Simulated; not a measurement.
Runs of the program on MgTe. It takes space group P6_3mc (No. 186, hexagonal). Conventional cell: a = 4.520 Å, b = 4.520 Å, c = 7.330 Å, α = 90.00°, β = 90.00°, γ = 120.00°. Te (site symmetry 3m) is surrounded by 4 Mg at 2.74 to 2.82 Å. Around Mg (site symmetry 3m) lie 4 Te at 2.74 to 2.82 Å.

```csv
level,cutoff (eV),gap on the mesh (eV),pressure (GPa),largest force (eV/Å)
r2SCANh,500,(c),1.6,0.24
r2SCAN0,500,4.49,1.4,0.24
PBE0,420,(b),1.7,0.23
HSE06,420,3.43,1.7,0.24
r2SCAN50,500,(a),0.9,0.23
HSE03,420,3.25,1.8,0.23
```

Alike in all rows: task band structure; potentials or basis built-in PAW; no spin polarisation; cell as given; k mesh 4 × 4 × 2; smearing fermi-dirac 0.05 eV; the mesh is coarse, so values aren't converged.

Fill in the values left out.

(a) 5.73; (b) 4.09; (c) 3.75.

Caveats: all runs use coarse meshes; spin-orbit coupling is left out, which moves the levels of the heavy elements; the PAW data sets come from PBE, with cores solved anew for the run's functional, which leaves a small shift of forces and pressure; the thresholds are loose for stress.

A k mesh can miss the band edges, and the runs leave out spin-orbit coupling on Te.

Run times: 6 timed runs behind this (inputs of 4 atoms) needed 2.1 to 6 min of wall time each (median 4.1 min), on 2 threads of AMD EPYC 9R45 (Zen 5) or Arm Neoverse V1. For example: r2SCANh band structure, 2.1 min; r2SCAN0 band structure, 6 min. This isn't a like-for-like benchmark. The hosts were shared, so the times are rough. The program was a development build.
